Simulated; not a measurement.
**AgI: r2SCAN and r2SCAN0**

```yaml
crystal:
  lattice:
    - [4.57945, 0.00000, 0.00000]
    - [0.00000, 4.57945, 0.00000]
    - [0.00000, 0.00000, 5.99928]
  atoms:
    - { symbol: I, position: [0.50000, 0.00000, 0.30000] }
    - { symbol: I, position: [0.00000, 0.50000, 0.70000] }
    - { symbol: Ag, position: [0.00000, 0.00000, 0.00000] }
    - { symbol: Ag, position: [0.50000, 0.50000, 0.00000] }
```

First run. Computed with plane-wave PAW DFT: r2SCAN, 500 eV cutoff, 6×6×5 Γ-centred mesh, fermi-dirac occupations of width 0.062 eV. Spin: none.

Second run. Method: r2SCAN0, PAW datasets, plane waves to 500 eV, 6×6×4 Γ-centred mesh, fermi-dirac occupations of width 0.062 eV. Spin: none. Both are single points on the same atoms.

Question: How do the results differ?

Answer: The two runs give:

```json
{"quantity": "gap over mesh and path (eV)", "r2SCAN": "1.75", "r2SCAN0": "3.27"}
{"quantity": "pressure (GPa)", "r2SCAN": "0.0", "r2SCAN0": "0.0"}
{"quantity": "formation energy (eV/atom)", "r2SCAN": "-0.293", "r2SCAN0": "-0.429"}
{"quantity": "largest force (eV/Å)", "r2SCAN": "0.24", "r2SCAN0": "0.32"}
{"quantity": "Bader charge of I (e)", "r2SCAN": "-0.33", "r2SCAN0": "-0.36"}
{"quantity": "Bader charge of Ag (e)", "r2SCAN": "+0.33", "r2SCAN0": "+0.36"}
```

The gap opens by 1.52 eV, as exact exchange removes part of the self-interaction that lifts the filled states.

Origin of the cell: a database entry at a slightly scaled volume.

Caveats: first run, no spin-orbit coupling, which can shift this gap by tenths of an eV; second run, no spin-orbit coupling, which can shift this gap by tenths of an eV; second run, the SCF threshold is loose for a stress; second run, the exchange threshold is loose for a stress; the cell is not relaxed; each run has its own k mesh, so differences hold the mesh's error too; formation energies are at zero smearing against the elements' usual phases under the same functional, gases as free molecules; pressure is positive in compression.

Cost: of two timed runs behind this (inputs of 4 atoms), the shorter needed 74 s of wall time and the longer 9.2 min, on 1 to 2 threads of Arm Neoverse V1 (where recorded). Launch command of the longer: `dft run input.yaml --threads 2 --pin off --max-ram 5120MiB --backend cpu --events-out ev --progress --plain --runs-dir out`. Some hosts were shared with other jobs. The program was a development build.
